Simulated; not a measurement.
# WF6 with sulfur replacing F: gradients before and after relaxing the atoms

Start: a supercell of WF6 (space group Pnma) built from a Materials Project structure (computed, not necessarily an observed phase), with all atoms left at the host's positions.

```yaml
crystal:
  lattice:
    - [0.00000, 8.53872, 4.96241]
    - [9.38513, 0.00000, 4.96241]
    - [9.38513, 8.53872, 0.00000]
  atoms:
    - { symbol: W, position: [0.48044, 0.10257, 0.26956] }
    - { symbol: W, position: [0.98044, 0.60257, 0.76956] }
    - { symbol: W, position: [0.10257, 0.98044, 0.14743] }
    - { symbol: W, position: [0.60257, 0.48044, 0.64743] }
    - { symbol: W, position: [0.01956, 0.39743, 0.23044] }
    - { symbol: W, position: [0.51956, 0.89743, 0.73044] }
    - { symbol: W, position: [0.39743, 0.51956, 0.35257] }
    - { symbol: W, position: [0.89743, 0.01956, 0.85257] }
    - { symbol: S, position: [0.11664, 0.45412, 0.28674] }
    - { symbol: F, position: [0.61664, 0.95412, 0.78674] }
    - { symbol: F, position: [0.95412, 0.11664, 0.64250] }
    - { symbol: F, position: [0.45412, 0.61664, 0.14250] }
    - { symbol: F, position: [0.53674, 0.89250, 0.36664] }
    - { symbol: F, position: [0.03674, 0.39250, 0.86664] }
    - { symbol: F, position: [0.39250, 0.53674, 0.70412] }
    - { symbol: F, position: [0.89250, 0.03674, 0.20412] }
    - { symbol: F, position: [0.99074, 0.22849, 0.75926] }
    - { symbol: F, position: [0.49074, 0.72849, 0.25926] }
    - { symbol: F, position: [0.22849, 0.49074, 0.02151] }
    - { symbol: F, position: [0.72849, 0.99074, 0.52151] }
    - { symbol: F, position: [0.50926, 0.27151, 0.74074] }
    - { symbol: F, position: [0.00926, 0.77151, 0.24074] }
    - { symbol: F, position: [0.27151, 0.00926, 0.47849] }
    - { symbol: F, position: [0.77151, 0.50926, 0.97849] }
    - { symbol: F, position: [0.30409, 0.31032, 0.44591] }
    - { symbol: F, position: [0.80409, 0.81032, 0.94591] }
    - { symbol: F, position: [0.81032, 0.30409, 0.43968] }
    - { symbol: F, position: [0.31032, 0.80409, 0.93968] }
    - { symbol: F, position: [0.19591, 0.18968, 0.05409] }
    - { symbol: F, position: [0.69591, 0.68968, 0.55409] }
    - { symbol: F, position: [0.68968, 0.19591, 0.06032] }
    - { symbol: F, position: [0.18968, 0.69591, 0.56032] }
    - { symbol: F, position: [0.33925, 0.42208, 0.56348] }
    - { symbol: F, position: [0.83925, 0.92208, 0.06348] }
    - { symbol: F, position: [0.92208, 0.33925, 0.17519] }
    - { symbol: F, position: [0.42208, 0.83925, 0.67519] }
    - { symbol: F, position: [0.31348, 0.92519, 0.08925] }
    - { symbol: F, position: [0.81348, 0.42519, 0.58925] }
    - { symbol: F, position: [0.42519, 0.31348, 0.17208] }
    - { symbol: F, position: [0.92519, 0.81348, 0.67208] }
    - { symbol: F, position: [0.16075, 0.07792, 0.93652] }
    - { symbol: F, position: [0.66075, 0.57792, 0.43652] }
    - { symbol: F, position: [0.57792, 0.16075, 0.32481] }
    - { symbol: F, position: [0.07792, 0.66075, 0.82481] }
    - { symbol: F, position: [0.18652, 0.57481, 0.41075] }
    - { symbol: F, position: [0.68652, 0.07481, 0.91075] }
    - { symbol: F, position: [0.07481, 0.18652, 0.32792] }
    - { symbol: F, position: [0.57481, 0.68652, 0.82792] }
    - { symbol: F, position: [0.10750, 0.96326, 0.79588] }
    - { symbol: F, position: [0.60750, 0.46326, 0.29588] }
    - { symbol: F, position: [0.96326, 0.60750, 0.13336] }
    - { symbol: F, position: [0.46326, 0.10750, 0.63336] }
    - { symbol: F, position: [0.54588, 0.38336, 0.85750] }
    - { symbol: F, position: [0.04588, 0.88336, 0.35750] }
    - { symbol: F, position: [0.38336, 0.04588, 0.21326] }
    - { symbol: F, position: [0.88336, 0.54588, 0.71326] }
```

Sites (sets of like atoms) are named by element and the number of their first atom in this list.

The numbers come from a DFT calculation (PBE, plane waves and PAW, scalar-relativistic, 420 eV cutoff, Γ-centred 3×3×3 k-points, Fermi–Dirac smearing 0.01 eV, cell charge -1).

The largest force at the start is 17 eV/Å. Relaxing the ions at fixed cell moves them by 0.315 Å at most (atom 27, F) and 0.136 Å rms.

```csv
site,atom,moved (Å),first shell before,first shell after,V_zz before (10²¹ V/m²),η before
W1,1,0.051,6 F at 1.85 Å,6 F at 1.84–1.86 Å,-1.03,0.97
W2,2,0.057,6 F at 1.85 Å,6 F at 1.84–1.86 Å,1.28,0.65
W3,3,0.041,6 F at 1.85 Å,6 F at 1.84–1.86 Å,1.02,0.99
W4,4,0.058,6 F at 1.85 Å,6 F at 1.85–1.86 Å,1.90,0.17
W5,5,0.116,"1 S at 1.85 Å, 5 F at 1.85 Å","5 F at 1.89–1.97 Å, 1 S at 2.15 Å",-57.5,0.02
W6,6,0.063,6 F at 1.85 Å,6 F at 1.84–1.85 Å,-1.02,0.86
W7,7,0.197,6 F at 1.85 Å,6 F at 1.83–1.86 Å,-1.68,0.77
W8,8,0.053,6 F at 1.85 Å,6 F at 1.84–1.86 Å,-1.68,0.01
S,9,0.192,1 W at 1.85 Å,1 W at 2.15 Å,-15.79,0.00
F19,19,0.279,1 W at 1.85 Å,1 W at 1.89 Å,-6.73,0.86
F27,27,0.315,1 W at 1.85 Å,1 W at 1.90 Å,-6.71,0.88
F35,35,0.237,1 W at 1.85 Å,1 W at 1.97 Å,0.47,0.16
F47,47,0.290,1 W at 1.85 Å,1 W at 1.90 Å,-6.67,0.85
F50,50,0.143,1 W at 1.85 Å,1 W at 1.83 Å,4.31,0.02
F51,51,0.297,1 W at 1.85 Å,1 W at 1.89 Å,-6.65,0.86
F56,56,0.047,1 W at 1.85 Å,1 W at 1.86 Å,4.65,0.02
```

Q: What are V_zz and η after the relaxation?

A: 

```json
{"site": "W1", "atom": "1", "V_zz after": "2.12", "η after": "0.59", "change of V_zz": "–"}
{"site": "W2", "atom": "2", "V_zz after": "3.44", "η after": "0.59", "change of V_zz": "–"}
{"site": "W3", "atom": "3", "V_zz after": "-3.80", "η after": "0.57", "change of V_zz": "–"}
{"site": "W4", "atom": "4", "V_zz after": "2.55", "η after": "0.74", "change of V_zz": "+0.65"}
{"site": "W5", "atom": "5", "V_zz after": "-24.2", "η after": "0.07", "change of V_zz": "+33.26"}
{"site": "W6", "atom": "6", "V_zz after": "-3.73", "η after": "0.61", "change of V_zz": "-2.71"}
{"site": "W7", "atom": "7", "V_zz after": "-4.55", "η after": "0.72", "change of V_zz": "-2.87"}
{"site": "W8", "atom": "8", "V_zz after": "-2.77", "η after": "0.86", "change of V_zz": "-1.09"}
{"site": "S", "atom": "9", "V_zz after": "-8.55", "η after": "0.04", "change of V_zz": "+7.24"}
{"site": "F19", "atom": "19", "V_zz after": "7.13", "η after": "0.61", "change of V_zz": "–"}
{"site": "F27", "atom": "27", "V_zz after": "7.16", "η after": "0.69", "change of V_zz": "–"}
{"site": "F35", "atom": "35", "V_zz after": "6.02", "η after": "0.03", "change of V_zz": "+5.55"}
{"site": "F47", "atom": "47", "V_zz after": "7.03", "η after": "0.60", "change of V_zz": "–"}
{"site": "F50", "atom": "50", "V_zz after": "3.87", "η after": "0.07", "change of V_zz": "-0.44"}
{"site": "F51", "atom": "51", "V_zz after": "7.21", "η after": "0.71", "change of V_zz": "–"}
{"site": "F56", "atom": "56", "V_zz after": "4.97", "η after": "0.12", "change of V_zz": "+0.32"}
```

The largest change of V_zz along a kept axis is on W5, from -57.5 to -24.2. Small gradients that grow severalfold: F35 (0.47 to 6.02). Where |V_zz| stays above 0.1 and the axes keep their order, η moves most on W8, from 0.01 to 0.86. On W4, W7, W6 V_xx and V_yy change places (or their axes turn by over 50°), so the two values of η hide a larger change. On F19, F27, F47, F51, W2, W1, W3 the largest principal value lies along another axis in the second run, so the two V_zz can't be compared directly. The table leaves out 40 of the 56 sites, with |V_zz| up to 5.24; their tensors move by 0.62 at most along any direction. The statements above cover all sites. The host's own positions weren't relaxed first, so part of the change far from the defect can be the host's relaxation.

The defect repeats with the cell of 56 atoms, so it feels its images: sites between two images don't show the values beside a lone defect, and zeros or small values of η there can come from the images' arrangement. F and W carry a gradient in the pure host already, so the values there aren't the defect's effect alone. A uniform background compensates the cell's charge. Without spin–orbit coupling the gradients at and beside W can be off by some per cent, at some sites by more.
Before: Forces reach 0.8 eV/Å even beyond 5.5 Å from the defect, so the host's positions may themselves be off equilibrium. With a gap of 1.0 eV on this mesh, small gradients can still move by 0.1 × 10²¹ V/m² or more as the k-mesh gets denser. The cell keeps the host's lattice, where the PBE pressure is 6 GPa (in a charged cell this depends on the convention for the mean potential). The neighbours have not yet relaxed around the defect (largest force 17 eV/Å), so the values at and beside it are those of a strained start, not of the defect in a real crystal.

Of two timed runs behind this (inputs of 56 atoms), the shorter took 3.9 min of wall time and the longer 17 min, on 4 threads of Arm Neoverse V1. Launch command: `dft run input.yaml --threads 4 --pin off --max-ram 8192MiB --backend cpu --events-out ev --progress --plain --runs-dir out`. The machines were shared, and the program was a development build.
